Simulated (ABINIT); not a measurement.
NbAs2:

```xyz
6
Lattice="4.6840 -1.6980 0.0000 4.6840 1.6980 0.0000 -3.8309 0.0000 6.7933" Properties=species:S:1:pos:R:3 pbc="T T T"
Nb    4.8153    0.0000    5.4584
Nb    0.7217    0.0000    1.3349
As   -0.7112    0.0000    3.5868
As    6.2483    0.0000    3.2064
As    2.1499    0.0000    6.0569
As    3.3872    0.0000    0.7364
```

```yaml
Program: ABINIT 10.8.3 (patched build)
Task: relaxation of cell and atoms
Functional: LDA
Potentials_or_basis: JTH PAW LDA v2.0
Cutoff: 435 eV
k_mesh: 5 × 5 × 2
Occupations: fermi-dirac, width 0.05 eV
Spin: no spin polarisation
```

At the start: pressure -5.1 GPa; volume 18.01 Å³/atom.

Question: Where does the relaxation end?

Answer: Over 10 steps the energy falls by 10.7 meV/atom and the volume is 17.38 Å³/atom (-3.5 %); space group C2/m (No. 12, to 0.05 Å).

The path:
| step | energy change (eV) | largest force (eV/Å) | pressure (GPa) | volume (Å³) |
| --- | --- | --- | --- | --- |
| 1 | 0.0000 | 0.2750 | -5.05 | 108.06 |
| 2 | -0.0446 | 0.1018 | -2.72 | 106.40 |
| 3 | -0.0576 | 0.2867 | 0.50 | 103.96 |
| 4 | -0.0619 | 0.1660 | 0.39 | 104.08 |
| 5 | -0.0636 | 0.0242 | -0.04 | 104.36 |
| 6 | -0.0637 | 0.0163 | -0.02 | 104.35 |
| 7 | -0.0639 | 0.0151 | 0.02 | 104.30 |
| 8 | -0.0641 | 0.0123 | 0.00 | 104.29 |
| 9 | -0.0641 | 0.0178 | 0.03 | 104.28 |
| 10 | -0.0641 | 0.0038 | 0.00 | 104.29 |

Final structure:
```
CELL_PARAMETERS angstrom
4.63854 -1.67224 -0.00129
4.63854 1.67224 -0.00129
-3.79562 0.00000 6.72340
ATOMIC_POSITIONS crystal
Nb 0.84267 0.84267 0.80422
Nb 0.15733 0.15733 0.19578
As 0.14117 0.14117 0.52800
As 0.85883 0.85883 0.47200
As 0.59399 0.59399 0.89082
As 0.40601 0.40601 0.10918
```

Caveat: the k mesh is coarse (spacing up to 0.46 Å⁻¹), so the values aren't converged.

The LDA cell relaxation behind this (6 atoms in its input) needed 6.5 min (wall time) on 4 MPI ranks of Arm Neoverse V2. Command: `mpirun --bind-to none -np 4 abinit run.abi > log 2>&1`. The host was shared with other jobs.
